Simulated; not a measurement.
CdO, DFT, PBE, all-electron LAPW, scalar-relativistic, run on 1 thread of Arm Neoverse V1 on a shared host.

Structure from Materials Project entry mp-1132 (possibly hypothetical), not relaxed further. The listed cell was then made from it by scaling, straining or moving an atom.

Command: `dft run input.yaml --threads 1 --pin off --max-ram 2048MiB --backend cpu --events-out ev --progress --plain --runs-dir out`

```yaml
crystal:
  lattice:
    - [-0.0708297831, 2.3255778784, 2.3255778784]
    - [2.3255778784, -0.0708297831, 2.3255778784]
    - [2.3255778784, 2.3255778784, -0.0708297831]
  atoms:
    - { symbol: Cd, position: [0.0, 0.0, 0.0] }
    - { symbol: O, position: [0.5, 0.5, 0.5] }
kpoints:
  mp_grid: { grid: [13, 13, 13] }
scf:
  occupations: { method: fermi_dirac, width: 0.05 }
hamiltonian:
  xc: pbe
  pseudopotentials: { kind: all_electron, lapw: { basis_error: 0.00025 } }
output:
  forces: true
  stress: true
  eigenvalues: true
```

(1) How large is the problem that the program sets up?

(2) Estimate the wall time and the peak memory.

(3) And the same cell and mesh by PAW (frozen-core files), asked for forces, stress, eigenvalues, efg, on the same hardware?

(4) And the same cell and mesh by all-electron PAW (datasets made for this crystal), asked for forces, stress, eigenvalues, efg, on the same hardware?

## Answers

(1) 231 irreducible k-points, 381 plane waves at Γ, 23 bands.

(2) 57 s of wall time for 7 SCF iterations, with a peak of 0.84 GiB. Times on shared machines scatter by tens of per cent.

(3) 6.1 s, peak memory 0.39 GiB.

(4) 26 s, peak memory 0.66 GiB.
